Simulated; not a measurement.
Polymorphs of Mo2N

Method: DFT r2SCAN, scalar-relativistic, plane waves, PAW. All cells share a 500 eV cutoff and Γ-centred k meshes spaced at most 0.3 Å⁻¹ (0.19 for metals, 2π included).

These are static lattice energies at zero pressure. Larger cells and other orderings weren't all tried, so the list isn't exhaustive. For metals, differences of a few meV/atom aren't resolved. No run is spin-polarised.

```tsv
#	started from	space group	atoms	V (Å³/atom)	ΔE (meV/atom)	gap on mesh (eV)
1	database cell	I4_1/amd (No. 141)	6	12.0	0	0.00
2	database cell	R-3m (No. 166)	3	12.0	16	0.00
```

The lowest structure: Space group I4_1/amd (No. 141), tetragonal, a = 4.254 Å, c = 7.929 Å. Mo has 3 N at 2.09–2.13 Å; around N lie 6 Mo at 2.09–2.13 Å. Its energy against the elements is -0.32 eV/atom. Energies over the elements count from the lowest elemental structures computed at the same level (N₂ as a molecule), with no empirical corrections.

```cif
data_structure
_symmetry_space_group_name_H-M 'I4_1/amd:1'
_symmetry_Int_Tables_number 141
_cell_length_a 4.2542
_cell_length_b 4.2542
_cell_length_c 7.9292
_cell_angle_alpha 90.000
_cell_angle_beta 90.000
_cell_angle_gamma 90.000
_cell_volume 143.50
loop_
_atom_site_label
_atom_site_type_symbol
_atom_site_symmetry_multiplicity
_atom_site_Wyckoff_symbol
_atom_site_fract_x
_atom_site_fract_y
_atom_site_fract_z
_atom_site_occupancy
Mo1 Mo 8 e 0.00000 0.00000 0.26343 1
N1 N 4 a 0.00000 0.00000 0.00000 1
```

The second: Space group R-3m (No. 166), trigonal, a = 2.881 Å, c = 14.973 Å. Mo has 3 N at 2.15 Å; N has 6 Mo at 2.15 Å.

Timing: 7 of the runs behind this needed 8.1 s to 5.3 min of wall time each (median 4.1 min), on one thread of various Arm Neoverse and Intel Xeon processors (where recorded). Launch command of the longest: `dft run input.yaml --threads 1 --pin off --max-ram 3072MiB --backend cpu --events-out ev --progress --plain --runs-dir out`. Some hosts were shared with other jobs. The program was a development build.
